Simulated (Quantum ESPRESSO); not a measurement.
# CuO (Tenorite) (Cc) in Quantum ESPRESSO: band structure with LDA

Aim: the band structure of CuO (Tenorite) with LDA.

All numbers are computed with Quantum ESPRESSO 7.5; they aren't measurements. Logs are shortened: lines on timing, memory, paths and dates and some standing lists are left out, and cuts for length are marked.

## (1) The crystal as given

The structure is monoclinic, space group Cc (No. 9). Conventional cell: a = 4.689 Å, b = 3.427 Å, c = 5.132 Å, α = 90.00°, β = 99.65°, γ = 90.00°. Cu (site symmetry 1) is surrounded by 4 O at 1.91 to 2.02 Å. Around O (site symmetry 1) lie 4 Cu at 1.91 to 2.02 Å.

## (2) Band structure, LDA

pw.in

```
&CONTROL
  calculation = 'scf'
  prefix = 'pwscf'
  outdir = './tmp'
  pseudo_dir = './pseudo'
  tprnfor = .true.
  tstress = .true.
  disk_io = 'low'
/
&SYSTEM
  ibrav = 0
  celldm(1) = 8
  nat = 4
  ntyp = 2
  ecutwfc = 56
  ecutrho = 448
  nbnd = 34
  occupations = 'smearing'
  smearing = 'fd'
  degauss = 0.00367493
/
&ELECTRONS
  conv_thr = 8d-10
  electron_maxstep = 120
  mixing_beta = 0.5
/
ATOMIC_SPECIES
Cu    63.5460 cu_lda_v1.2.uspp.F.UPF
O     15.9990 o_lda_v1.2.uspp.F.UPF
CELL_PARAMETERS alat
  0.5538432947630  -0.4047320927417   0.0000000000000
  0.5538432947630   0.4047320927417   0.0000000000000
 -0.2032765058352   0.0000000000000   1.1951186408959
ATOMIC_POSITIONS crystal
Cu     0.4968000000    0.0032000000    0.5000000000
Cu     0.0032000000    0.4968000000    0.0000000000
O      0.4056000000    0.5714000000    0.7537000000
O      0.5714000000    0.4056000000    0.2537000000
K_POINTS automatic
10 10 5 0 0 0
```

bands.in

```
&CONTROL
  calculation = 'bands'
  prefix = 'pwscf'
  outdir = './tmp'
  pseudo_dir = './pseudo'
  disk_io = 'low'
  verbosity = 'high'
/
&SYSTEM
  ibrav = 0
  celldm(1) = 8
  nat = 4
  ntyp = 2
  ecutwfc = 56
  ecutrho = 448
  nbnd = 34
  occupations = 'smearing'
  smearing = 'fd'
  degauss = 0.00367493
/
&ELECTRONS
  conv_thr = 1d-08
  electron_maxstep = 120
  mixing_beta = 0.5
  diago_full_acc = .true.
  startingwfc = 'random'
/
ATOMIC_SPECIES
Cu    63.5460 cu_lda_v1.2.uspp.F.UPF
O     15.9990 o_lda_v1.2.uspp.F.UPF
CELL_PARAMETERS alat
  0.5538432947630  -0.4047320927417   0.0000000000000
  0.5538432947630   0.4047320927417   0.0000000000000
 -0.2032765058352   0.0000000000000   1.1951186408959
ATOMIC_POSITIONS crystal
Cu     0.4968000000    0.0032000000    0.5000000000
Cu     0.0032000000    0.4968000000    0.0000000000
O      0.4056000000    0.5714000000    0.7537000000
O      0.5714000000    0.4056000000    0.2537000000
K_POINTS crystal
60
 0.0000000000  0.0000000000  0.0000000000 1
-0.0625000000 -0.0625000000  0.0000000000 1
-0.1250000000 -0.1250000000  0.0000000000 1
-0.1875000000 -0.1875000000  0.0000000000 1
-0.2500000000 -0.2500000000  0.0000000000 1
-0.3125000000 -0.3125000000  0.0000000000 1
-0.3750000000 -0.3750000000  0.0000000000 1
-0.4375000000 -0.4375000000  0.0000000000 1
-0.5000000000 -0.5000000000  0.0000000000 1
-0.5124731437 -0.5124731437  0.1628207747 1
-0.5249462874 -0.5249462874  0.3256415493 1
-0.5000000000 -0.5000000000  0.5000000000 1
-0.5668390452 -0.4331609548  0.5000000000 1
-0.6336780905 -0.3663219095  0.5000000000 1
-0.3663219095  0.3663219095  0.5000000000 1
-0.3205316708  0.3205316708  0.5000000000 1
-0.2747414321  0.2747414321  0.5000000000 1
-0.2289511934  0.2289511934  0.5000000000 1
-0.1831609548  0.1831609548  0.5000000000 1
-0.1373707161  0.1373707161  0.5000000000 1
-0.0915804774  0.0915804774  0.5000000000 1
-0.0457902387  0.0457902387  0.5000000000 1
 0.0000000000  0.0000000000  0.5000000000 1
-0.0593817141 -0.0593817141  0.5217948063 1
-0.1187634282 -0.1187634282  0.5435896127 1
-0.1781451422 -0.1781451422  0.5653844190 1
-0.2375268563 -0.2375268563  0.5871792253 1
-0.2969085704 -0.2969085704  0.6089740317 1
-0.3562902845 -0.3562902845  0.6307688380 1
-0.4156719985 -0.4156719985  0.6525636443 1
-0.4750537126 -0.4750537126  0.6743584507 1
-0.5000000000 -0.5000000000  0.0000000000 1
-0.5563157068 -0.4436842932  0.0000000000 1
-0.6126314136 -0.3873685864  0.0000000000 1
-0.3873685864  0.3873685864  0.0000000000 1
-0.3443276323  0.3443276323  0.0000000000 1
-0.3012866783  0.3012866783  0.0000000000 1
-0.2582457243  0.2582457243  0.0000000000 1
-0.2152047702  0.2152047702  0.0000000000 1
-0.1721638162  0.1721638162  0.0000000000 1
-0.1291228621  0.1291228621  0.0000000000 1
-0.0860819081  0.0860819081  0.0000000000 1
-0.0430409540  0.0430409540  0.0000000000 1
 0.0000000000  0.0000000000  0.0000000000 1
-0.0714285714  0.0000000000  0.0000000000 1
-0.1428571429  0.0000000000  0.0000000000 1
-0.2142857143  0.0000000000  0.0000000000 1
-0.2857142857  0.0000000000  0.0000000000 1
-0.3571428571  0.0000000000  0.0000000000 1
-0.4285714286  0.0000000000  0.0000000000 1
-0.5000000000  0.0000000000  0.0000000000 1
-0.5000000000  0.0000000000  0.5000000000 1
-0.4375000000  0.0000000000  0.4375000000 1
-0.3750000000  0.0000000000  0.3750000000 1
-0.3125000000  0.0000000000  0.3125000000 1
-0.2500000000  0.0000000000  0.2500000000 1
-0.1875000000  0.0000000000  0.1875000000 1
-0.1250000000  0.0000000000  0.1250000000 1
-0.0625000000  0.0000000000  0.0625000000 1
 0.0000000000  0.0000000000  0.0000000000 1
```

Potentials or basis: GBRV 1.5 LDA.

Launch:

```sh
> OMP_NUM_THREADS=1 mpirun -n 2 pw.x -nk 2 -in pw.in > pw.out
> OMP_NUM_THREADS=1 mpirun -n 2 pw.x -nk 2 -in bands.in > bands.out
```

pw.out:

```text
This program is part of the open-source Quantum ESPRESSO suite
     for quantum simulation of materials; please cite
         "P. Giannozzi et al., J. Phys.:Condens. Matter 21 395502 (2009);
         "P. Giannozzi et al., J. Phys.:Condens. Matter 29 465901 (2017);
         "P. Giannozzi et al., J. Chem. Phys. 152 154105 (2020);
     in publications or presentations arising from this work. More details at

     Message from routine setup:
     using ibrav=0 with symmetry is DISCOURAGED, use correct ibrav instead

     K-points division:     npool     =       2
     Subspace diagonalization in iterative solution of the eigenvalue problem:
     a serial algorithm will be used

     G-vector sticks info
     --------------------
     sticks:   dense  smooth     PW     G-vecs:    dense   smooth      PW
     Sum        1021     515    163                43921    15487    2747

     Using Slab Decomposition

     bravais-lattice index     =            0
     lattice parameter (alat)  =       8.0000  a.u.
     unit-cell volume          =     274.3251 (a.u.)^3
     number of atoms/cell      =            4
     number of atomic types    =            2
     number of electrons       =        50.00
     number of Kohn-Sham states=           34
     kinetic-energy cutoff     =      56.0000  Ry
     charge density cutoff     =     448.0000  Ry
     scf convergence threshold =      8.0E-10
     mixing beta               =       0.5000
     number of iterations used =            8  plain     mixing
     Exchange-correlation= SLA  PZ   NOGX NOGC
                           (   1   1   0   0   0   0   0)

     celldm(1)=   8.000000  celldm(2)=   0.000000  celldm(3)=   0.000000
     celldm(4)=   0.000000  celldm(5)=   0.000000  celldm(6)=   0.000000

     crystal axes: (cart. coord. in units of alat)
               a(1) = (   0.553843  -0.404732   0.000000 )
               a(2) = (   0.553843   0.404732   0.000000 )
               a(3) = (  -0.203277   0.000000   1.195119 )

     reciprocal axes: (cart. coord. in units 2 pi/alat)
               b(1) = (  0.902782 -1.235385  0.153553 )
               b(2) = (  0.902782  1.235385  0.153553 )
               b(3) = ( -0.000000  0.000000  0.836737 )

     PseudoPot. # 1 for Cu read from file:
     cu_lda_v1.2.uspp.F.UPF
     Pseudo is Ultrasoft + core correction, Zval = 19.0
     Generated by new atomic code, or converted to UPF format
     Using radial grid of  867 points,  6 beta functions with:
                l(1) =   0
                l(2) =   0
                l(3) =   1
                l(4) =   1
                l(5) =   2
                l(6) =   2
     Q(r) pseudized with  8 coefficients,  rinner =    1.150   1.150   1.150
                                                       1.150   1.150

     PseudoPot. # 2 for O  read from file:
     o_lda_v1.2.uspp.F.UPF
     Pseudo is Ultrasoft + core correction, Zval =  6.0
     Generated by new atomic code, or converted to UPF format
     Using radial grid of  737 points,  5 beta functions with:
                l(1) =   0
                l(2) =   0
                l(3) =   1
                l(4) =   1
                l(5) =   2
     Q(r) pseudized with  8 coefficients,  rinner =    0.900   0.900   0.900
                                                       0.900   0.900

     atomic species   valence    mass     pseudopotential
     Cu               19.00    63.54600     Cu( 1.00)
     O                 6.00    15.99900     O ( 1.00)

      2 Sym. Ops. (no inversion) found ( 1 have fractional translation)

   Cartesian axes

     site n.     atom                  positions (alat units)
         1        Cu     tau(   1) = (   0.1752834  -0.1997758   0.5975593  )
         2        Cu     tau(   2) = (   0.2769216   0.1997758   0.0000000  )
         3        O      tau(   3) = (   0.3878954   0.0671046   0.9007609  )
         4        O      tau(   4) = (   0.4895336  -0.0671046   0.3032016  )

     number of k points=   141  Fermi-Dirac smearing, width (Ry)=  0.0037

     Number of k-points >= 100: set verbosity='high' to print them.

     Dense  grid:    43921 G-vectors     FFT dimensions: (  40,  40,  72)

     Smooth grid:    15487 G-vectors     FFT dimensions: (  27,  27,  48)

     Check: negative core charge=   -0.000002

     Initial potential from superposition of free atoms

     starting charge      48.0000, renormalised to      50.0000
     Starting wfcs are   34 randomized atomic wfcs

     Self-consistent Calculation

     iteration #  1     ecut=    56.00 Ry     beta= 0.50
     Davidson diagonalization with overlap
     ethr =  1.00E-02,  avg # of iterations =  4.3

     total energy              =    -869.00834479 Ry
     estimated scf accuracy    <       4.76750736 Ry

     iteration #  2     ecut=    56.00 Ry     beta= 0.50
     Davidson diagonalization with overlap
     ethr =  9.54E-03,  avg # of iterations =  3.0

     total energy              =    -870.60504149 Ry
     estimated scf accuracy    <       8.81634905 Ry

     iteration #  3     ecut=    56.00 Ry     beta= 0.50
     Davidson diagonalization with overlap
     ethr =  9.54E-03,  avg # of iterations =  2.0

     total energy              =    -871.51072521 Ry
     estimated scf accuracy    <       0.28032910 Ry

     iteration #  4     ecut=    56.00 Ry     beta= 0.50
     Davidson diagonalization with overlap
     ethr =  5.61E-04,  avg # of iterations =  2.2

     total energy              =    -871.53828365 Ry
     estimated scf accuracy    <       0.02513174 Ry

     iteration #  5     ecut=    56.00 Ry     beta= 0.50
     Davidson diagonalization with overlap
     ethr =  5.03E-05,  avg # of iterations =  3.6

     total energy              =    -871.54406279 Ry
     estimated scf accuracy    <       0.00513092 Ry

     iteration #  6     ecut=    56.00 Ry     beta= 0.50
     Davidson diagonalization with overlap
     ethr =  1.03E-05,  avg # of iterations =  2.8

     total energy              =    -871.54467238 Ry
     estimated scf accuracy    <       0.00021224 Ry

     iteration #  7     ecut=    56.00 Ry     beta= 0.50
     Davidson diagonalization with overlap
     ethr =  4.24E-07,  avg # of iterations =  2.7

     total energy              =    -871.54463325 Ry
     estimated scf accuracy    <       0.00014979 Ry

     iteration #  8     ecut=    56.00 Ry     beta= 0.50
     Davidson diagonalization with overlap
     ethr =  3.00E-07,  avg # of iterations =  2.0

     total energy              =    -871.54467150 Ry
     estimated scf accuracy    <       0.00002800 Ry

     iteration #  9     ecut=    56.00 Ry     beta= 0.50
     Davidson diagonalization with overlap
     ethr =  5.60E-08,  avg # of iterations =  1.0

     total energy              =    -871.54467355 Ry
     estimated scf accuracy    <       0.00000200 Ry

     iteration # 10     ecut=    56.00 Ry     beta= 0.50
     Davidson diagonalization with overlap
     ethr =  4.00E-09,  avg # of iterations =  2.0

     total energy              =    -871.54467375 Ry
     estimated scf accuracy    <       0.00000011 Ry

     iteration # 11     ecut=    56.00 Ry     beta= 0.50
     Davidson diagonalization with overlap
     ethr =  2.15E-10,  avg # of iterations =  2.0

     total energy              =    -871.54467377 Ry
     estimated scf accuracy    <          5.1E-09 Ry

     iteration # 12     ecut=    56.00 Ry     beta= 0.50
     Davidson diagonalization with overlap
     ethr =  1.03E-11,  avg # of iterations =  2.0

     End of self-consistent calculation

     Number of k-points >= 100: set verbosity='high' to print the bands.

     the Fermi energy is    11.3634 ev

!    total energy              =    -871.54467377 Ry
     estimated scf accuracy    <          2.2E-10 Ry
     smearing contrib. (-TS)   =      -0.00139634 Ry
     internal energy E=F+TS    =    -871.54327743 Ry

     The total energy is F=E-TS. E is the sum of the following terms:
     one-electron contribution =    -621.05160492 Ry
     hartree contribution      =     336.77061662 Ry
     xc contribution           =     -90.64390182 Ry
     ewald contribution        =    -496.61838731 Ry

     convergence has been achieved in  12 iterations

     Forces acting on atoms (cartesian axes, Ry/au):

     atom    1 type  1   force =    -0.02286335   -0.01194657    0.00862468
     atom    2 type  1   force =    -0.02286335    0.01194657    0.00862468
     atom    3 type  2   force =     0.02286335   -0.01883651   -0.00862468
     atom    4 type  2   force =     0.02286335    0.01883651   -0.00862468

     Total force =     0.058168     Total SCF correction =     0.000004

     Computing stress (Cartesian axis) and pressure

          total   stress  (Ry/bohr**3)                   (kbar)     P=      -87.45
  -0.00065091  -0.00000000  -0.00003687          -95.75       -0.00       -5.42
  -0.00000000  -0.00037307   0.00000000           -0.00      -54.88        0.00
  -0.00003687  -0.00000000  -0.00075946           -5.42       -0.00     -111.72

=------------------------------------------------------------------------------=
   JOB DONE.
=------------------------------------------------------------------------------=
```

It took 1.9 min on 2 MPI ranks of Arm Neoverse V2, shared host; peak memory 0.46 GiB.

Results:

```
Free energy            : -11857.9694 eV
Pressure               : -8.7 GPa
Largest force          : 0.793 eV/Å
Band gap on the k mesh : none (metal or under the smearing width)
```

Forces on the atoms (eV/Å):
```
Cu  -0.588 -0.307  0.222
Cu  -0.588  0.307  0.222
O    0.588 -0.484 -0.222
O    0.588  0.484 -0.222
```

Stress tensor (GPa, compression positive):
```
 -9.58   0.00  -0.54
  0.00  -5.49   0.00
 -0.54   0.00 -11.17
```

Levels at the corners of the path, in eV from the Fermi level:
```
point  band 21  band 22  band 23  band 24  band 25  band 26  band 27  band 28  band 29  band 30
    Γ    -2.37    -2.26    -2.17    -1.68     0.22     0.93     1.65     5.88     7.98    13.06
    Y    -2.17    -2.16    -1.66    -1.25    -0.67     1.07     3.18     6.80     8.33     9.77
    F    -1.94    -1.88    -1.36    -1.34    -0.66     0.20     4.07     5.95     8.48     9.27
    L    -1.69    -1.69    -1.33    -1.33    -0.41    -0.41     5.04     5.04     8.77     8.77
    I    -1.84    -1.84    -1.52    -1.52    -0.29    -0.29     5.68     5.68     8.85     8.85
   I1    -1.84    -1.84    -1.52    -1.52    -0.29    -0.29     5.68     5.68     8.85     8.85
    Z    -2.27    -2.27    -1.50    -1.50     0.25     0.25     3.84     3.84    11.46    11.46
   F1    -1.94    -1.88    -1.36    -1.34    -0.66     0.20     4.07     5.95     8.48     9.27
    Y    -2.17    -2.16    -1.66    -1.25    -0.67     1.07     3.18     6.80     8.33     9.77
   X1    -2.10    -2.04    -1.41    -1.35    -1.31     0.89     4.71     6.98     7.44     9.62
    X    -2.10    -2.04    -1.41    -1.35    -1.31     0.89     4.71     6.98     7.44     9.62
    Γ    -2.37    -2.26    -2.17    -1.68     0.22     0.93     1.65     5.88     7.98    13.06
    N    -2.08    -1.63    -1.52    -1.42    -0.03     0.29     4.67     6.13     6.79    10.87
    M    -2.24    -2.19    -1.75    -1.64    -0.09     0.74     4.96     6.34     7.89     8.34
    Γ    -2.37    -2.26    -2.17    -1.68     0.22     0.93     1.65     5.88     7.98    13.06
```

Caveat: the run has no spin polarisation; semilocal functionals often make such compounds metallic where correlation or magnetic order opens a gap, which also shifts bond lengths. With open d or f shells a metallic result of LDA can be an artefact of self-interaction; +U or a hybrid may open a gap.
